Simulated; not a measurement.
**Formation energy of CrAgO2**

Method: r²SCAN, scalar-relativistic; collinear spin; PAW, 500 eV, 14×14×14 k-mesh, Gaussian smearing of 0.05 eV. The datasets are the program's generated set soft_2.

The chain of runs began from a cell as deposited in COD, expanded in volume.

It takes space group R-3m (No. 166, trigonal). The conventional cell has a = 2.990 Å, b = 2.990 Å, c = 18.552 Å, α = 90.00°, β = 90.00°, γ = 120.00°. Around Cr (site symmetry -3m) lie 6 O at 1.99 Å. Ag (site symmetry -3m) is surrounded by 2 O at 2.10 Å. Around O (site symmetry 3m) lie 3 Cr at 1.99 Å and 1 Ag at 2.10 Å. (Shells end 15 % past the nearest neighbour.)

The elements were computed in their standard states (gases as isolated molecules) with the same datasets, cutoff and functional. The compound's run is ferromagnetic, with site spin moments Cr 2.44 μB. Total energies depend on the potentials used, so only differences within one code and one set of settings carry meaning.

Energy of the relaxed cell (4 atoms, smearing extrapolated to zero): -12125.290 eV. Elements, in eV/atom: Cr -3382.714, Ag -7603.948, O -565.983.

Task: What is the formation energy?

Result: [-12125.290 − (1 × -3382.714 + 1 × -7603.948 + 2 × -565.983)] / 4 = -1.67 eV/atom, or -161 kJ per mole of atoms.

The value is for 0 K, without zero-point energy and without any correction for the binding of gas molecules. Uncorrected semilocal values for oxides, chalcogenides and halides often miss by tenths of an eV an atom. A negative value shows stability against the elements alone, not against other compounds or structures.

The run wasn't fully tested for a lower electronic state. Site moments are of spin, integrated over atomic spheres. No antiparallel order was tried.

Cost: the run behind this (4 atoms in its input, 2 SCF iterations) needed 69 s on 4 threads of Intel Xeon Platinum 8375C (Ice Lake), with a peak memory of 2 GiB. Launch command: `dft run input.yaml --threads 4 --pin off --max-ram 7168MiB --backend cpu --events-out ev --progress --plain --runs-dir out`. The host was shared with other jobs. The program was a development build.
